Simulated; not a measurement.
The system is Cu2Te.

```
Te Cu
1.0
     4.30401    0.00000    0.00000
    -2.15201    3.72739    0.00000
     0.00000    0.00000    8.52348
Te Cu
2 4
Cartesian
  0.0000 0.0000 6.2546
  0.0000 0.0000 2.2688
  2.1520 1.2425 7.2283
  0.0000 2.4849 7.2283
  0.0000 2.4849 1.2952
  2.1520 1.2425 1.2952
```

The cell is a database's computed one.

- Program: an electronic-structure code
- Task: single point
- Functional: PBEsol
- Potentials or basis: built-in PAW
- Cutoff: 420 eV (not typed: the program's choice for these potentials)
- k mesh: 7 × 7 × 3
- Occupations: fermi-dirac, width 0.05 eV
- Spin: no spin polarisation

On this cell: pressure -3.2 GPa; largest force 0.269 eV/Å; band gap on the k mesh none (metal or under the smearing width).

The same run follows on a disturbed copy (atoms moved at random, drawn with an rms of 0.05 Å):

```
Te Cu
1.0
     4.30401    0.00000    0.00000
    -2.15201    3.72739    0.00000
     0.00000    0.00000    8.52348
Te Cu
2 4
Direct
  0.99475 0.99615 0.73543
  0.00471 0.99280 0.26490
  0.66550 0.33341 0.84579
  0.31841 0.66334 0.84482
  0.32190 0.66677 0.14944
  0.65931 0.33032 0.15153
```

Task: What does the disturbed cell give?

Result: The energy (extrapolated to zero smearing) moves by +2.8 meV/atom; pressure -2.9 GPa; largest force 0.399 eV/Å; band gap on the k mesh none (metal or under the smearing width).

Forces on the atoms (eV/Å):
```
Te  -0.094  0.050  0.126
Te  -0.301  0.099 -0.242
Cu  -0.185 -0.090  0.124
Cu   0.269  0.043  0.117
Cu   0.257 -0.119 -0.060
Cu   0.052  0.018 -0.064
```

Stress tensor (GPa, compression positive):
```
-3.57  0.06 -0.24
 0.06 -3.68  0.06
-0.24  0.06 -1.32
```

Caveats: the PAW data sets come from PBE, with cores solved anew for the run's functional, which leaves a small shift of forces and pressure; this functional lacks dispersion, which binds the layers, so the pressure and a relaxed spacing across them are unreliable (some runs).

Timing: of two timed runs behind this (PBEsol single point; inputs of 6 atoms), the shorter took 3.6 s of wall time and the longer 24 s, on 2 threads of Intel Xeon Platinum 8375C (Ice Lake). Launch command: `dft run input.yaml --threads 2 --pin off --max-ram 5632MiB --backend cpu --events-out ev --progress --plain --runs-dir out`. The hosts were shared, so the times are rough. The program was a development build.
